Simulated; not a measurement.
# Zr2Cu: projected DOS by orbital

```xyz
3
Lattice="-1.6102 1.6102 5.5916 1.6102 -1.6102 5.5916 1.6102 1.6102 -5.5916" Properties=species:S:1:pos:R:3 pbc="T T T"
Zr    0.0000    0.0000    3.8023
Zr    0.0000    0.0000    7.3809
Cu    0.0000    0.0000    0.0000
```

Atom numbers follow the list: Zr1, Zr2, Cu3.

The cell comes from COD entry 1524981, which wasn't checked; take it as a given geometry.

Spin polarisation is left out, and whether a magnetic state lies lower isn't shown here.

All numbers below come from DFT, PBE, all-electron LAPW, scalar-relativistic.

The runs use a Γ-centred 14×14×14 k mesh, Fermi–Dirac smearing of 0.05 eV, basis error target 1 meV/atom, no spin polarisation.

States per eV for one atom of each kind, in 0.4 eV bins named by their centres, from the Fermi level, projected on a minimal set of Löwdin-orthogonalised atomic shells; orbitals are real harmonics on the Cartesian axes, equal curves share a column, and empty bins are left out, as is all above 2.8 eV, near the top of the computed bands.

Zr1 4d:

```
# E all dz2 dxz=dyz dx2-y2 dxy
-5.5 0.02 0.00 0.01 0.00 0.00
-5.1 0.04 0.00 0.01 0.00 0.00
-4.7 0.08 0.01 0.03 0.00 0.01
-4.3 0.19 0.02 0.07 0.00 0.03
-3.9 0.39 0.08 0.05 0.04 0.16
-3.5 0.65 0.21 0.10 0.17 0.07
-3.1 0.38 0.07 0.09 0.07 0.08
-2.7 0.27 0.06 0.05 0.04 0.07
-2.3 0.47 0.10 0.08 0.02 0.19
-1.9 0.79 0.13 0.13 0.14 0.25
-1.5 1.24 0.09 0.26 0.46 0.17
-1.1 1.56 0.18 0.39 0.42 0.17
-0.7 1.29 0.54 0.23 0.14 0.15
-0.3 0.40 0.05 0.11 0.04 0.09
0.1 0.84 0.11 0.20 0.21 0.13
0.5 1.47 0.16 0.26 0.53 0.25
0.9 1.10 0.15 0.26 0.19 0.24
1.3 2.58 0.47 0.57 0.41 0.56
1.7 1.48 0.45 0.24 0.25 0.30
2.1 0.91 0.30 0.14 0.13 0.21
2.5 0.53 0.11 0.10 0.08 0.14
```

Cu3 3d:

```
# E all dz2 dxz=dyz dx2-y2 dxy
-5.5 0.01 0.00 0.00 0.00 0.00
-5.1 0.02 0.00 0.00 0.01 0.00
-4.7 0.07 0.00 0.00 0.05 0.01
-4.3 0.28 0.01 0.01 0.23 0.03
-3.9 1.41 0.40 0.20 0.34 0.25
-3.5 8.85 1.52 2.07 1.70 1.49
-3.1 9.82 1.88 2.07 1.09 2.72
-2.7 1.26 0.24 0.17 0.53 0.16
-2.3 0.77 0.17 0.10 0.36 0.04
-1.9 0.57 0.08 0.08 0.28 0.05
-1.5 0.40 0.14 0.05 0.14 0.02
-1.1 0.35 0.18 0.03 0.08 0.03
-0.7 0.31 0.25 0.02 0.01 0.01
-0.3 0.05 0.02 0.01 0.02 0.00
0.1 0.11 0.02 0.01 0.07 0.00
0.5 0.14 0.04 0.01 0.08 0.00
0.9 0.05 0.01 0.01 0.01 0.01
1.3 0.14 0.01 0.04 0.00 0.05
1.7 0.10 0.00 0.03 0.00 0.04
2.1 0.07 0.00 0.02 0.00 0.03
2.5 0.04 0.00 0.02 0.00 0.00
```

Zr1 5s:

```
# E all
-6.7 0.01
-6.3 0.05
-5.9 0.08
-5.5 0.10
-5.1 0.10
-4.7 0.10
-4.3 0.11
-3.9 0.18
-3.5 0.23
-3.1 0.09
-2.7 0.13
-2.3 0.15
-1.9 0.21
-1.5 0.11
-1.1 0.11
-0.7 0.10
-0.3 0.04
0.1 0.09
0.5 0.11
0.9 0.04
1.3 0.05
1.7 0.04
2.1 0.05
2.5 0.04
```

Cu3 4s:

```
# E all
-6.7 0.02
-6.3 0.07
-5.9 0.13
-5.5 0.20
-5.1 0.23
-4.7 0.28
-4.3 0.38
-3.9 0.28
-3.5 0.09
-3.1 0.06
-2.7 0.06
-2.3 0.10
-1.9 0.07
-1.5 0.08
-1.1 0.14
-0.7 0.12
-0.3 0.03
0.1 0.05
0.5 0.10
0.9 0.03
1.3 0.04
1.7 0.05
2.1 0.04
2.5 0.02
```

Timing: the run behind this (3 atoms in its input) took 3.5 min (wall time) on one thread (processor not recorded). Launch command: `dft run input.yaml --threads 1 --pin off --max-ram 3072MiB --backend cpu --events-out ev --progress --plain --runs-dir out`. The program was a development build.
